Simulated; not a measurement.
**Si: the effect of functional**

Crystal: Si.

```
CELL_PARAMETERS angstrom
-1.64832 1.64832 1.33770
1.64832 -1.64832 1.33770
1.64832 1.64832 -1.33770
ATOMIC_POSITIONS crystal
Si 0.00000 0.00000 0.00000
```

This isn't the form of Si at room conditions, which is diamond.

The cell isn't the ideal one: volume scaled by 1.04.

Alike in all runs:

| Property | Result |
| --- | --- |
| Program | unnamed code |
| Task | single point |
| Potentials or basis | all-electron LAPW, scalar-relativistic |
| Basis error allowed | 0.001 eV/atom |
| k mesh | 13 × 13 × 13 |
| Occupations | fermi-dirac, width 0.05 eV |
| Spin | no spin polarisation |

Problem. One run gave: pressure -2.7 GPa. Which functional did it use?
A. PBEsol
B. r2SCAN
C. LDA

Solution. A.

```csv
functional,cutoff,pressure (GPa)
LDA,148 eV (chosen from the basis error),-3.5
PBEsol,147 eV (chosen from the basis error),-2.7
r2SCAN,147 eV (chosen from the basis error),-3.4
```

Runs at the PBE level aren't shown here.

Wall-clock times: LDA single point, 8.3 s; PBEsol single point, 8.7 s; r2SCAN single point, 9.3 s. They ran on one thread of Arm Neoverse N1. The times give a sense of scale, and aren't a controlled comparison. The hosts were shared, and the program was a development build.
